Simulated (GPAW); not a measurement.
Wanted: an ASE script for a GPAW 26.7.0 run.

```
Task                : relaxation of cell and atoms
Functional          : PBEsol
Dispersion          : D3(BJ)+ATM
Potentials or basis : PAW data sets generated in the run's folder for this functional
Cutoff              : 600 eV
Basis               : pw
k mesh              : 9 × 9 × 5
Occupations         : fermi-dirac, width 0.05 eV
Spin                : no spin polarisation
Maxiter             : 150
Optimizer           : BFGS
Fmax                : 0.02 eV/Å
Max steps           : 60
Convergence         : density=1e-05 forces=0.0001
```

Crystal: TiAu.

```xyz
2
Lattice="2.9865 0.0000 0.0000 -1.4932 2.5864 0.0000 0.0000 0.0000 4.5540" Properties=species:S:1:pos:R:3 pbc="T T T"
Au    0.0000    1.7242    2.2770
Ti    0.0000    0.0000    0.0000
```

Measurements of this composition are mostly on another form, of space group No. 51.

The input as run:

run.py

```python
from ase import Atoms
from ase.calculators.mixing import SumCalculator
from ase.filters import FrechetCellFilter
from ase.io import write
from ase.optimize import BFGS
from dftd3.ase import DFTD3
from gpaw import GPAW, PW, setup_paths

setup_paths.insert(0, '.')

atoms = Atoms(['Au', 'Ti'],
              cell=[[2.9864759274, 0.0, 0.0],
                    [-1.4932379637, 2.5863640209, 0.0],
                    [0.0, 0.0, 4.554018]],
              scaled_positions=[[0.3333333333, 0.6666666667, 0.5],
                                [0.0, 0.0, 0.0]],
              pbc=True)

calc = GPAW(mode=PW(600),
            xc='PBEsol',
            kpts={'size': (9, 9, 5), 'gamma': True},
            occupations={'name': 'fermi-dirac', 'width': 0.05},
            nbands=24,
            convergence={'density': 1e-05, 'forces': 0.0001},
            maxiter=150,
            txt='gpaw.txt')
atoms.calc = SumCalculator([calc, DFTD3(damping='d3bj', params_tweaks=dict(method='pbesol', atm=True))])
opt = BFGS(FrechetCellFilter(atoms), trajectory='relax.traj', logfile='-')
done = opt.run(fmax=0.02, steps=60)
calc.write('gs.gpw')
write('result.traj', atoms)
print('Converged:', done)
print('Cell:', atoms.cell.cellpar().round(4))
print('Volume:', round(atoms.get_volume(), 4))
print(atoms.get_scaled_positions().round(5))
```

Potentials or basis: PAW data sets generated in the run's folder for this functional, pw.

The run is started by

```bash
$ gpaw-setup -f PBEsol Au Ti
$ OMP_NUM_THREADS=1 python run.py
```

It gave:

| Quantity | Value |
| --- | --- |
| Relaxed volume | 16.10 Å³/atom |
| Relaxed cell | a = 2.849 Å, b = 2.849 Å, c = 4.583 Å, α = 90.00°, β = 90.00°, γ = 120.00° |
| Space group after relaxing (to 0.05 Å) | P-6m2 (No. 187) |
| Energy gained by relaxing | 49.9 meV/atom |
| Ionic steps | 9 |
| Pressure after relaxing | 0.0 GPa |
| Band gap on the k mesh | none (metal or under the smearing width) |
| Dispersion energy per atom | -0.566 eV |

Caveat: with these Cu and Au data sets, volumes or pressures lay over 1.5 % or 2 GPa off other programs in two to four cells of ten; the real-space grid changes only in steps as the cell moves; pairwise dispersion overbinds metals, which lowers pressure and volume.

Run time: 2.5 min on 1 thread of Arm Neoverse V2 (shared host), peak memory 0.28 GiB.
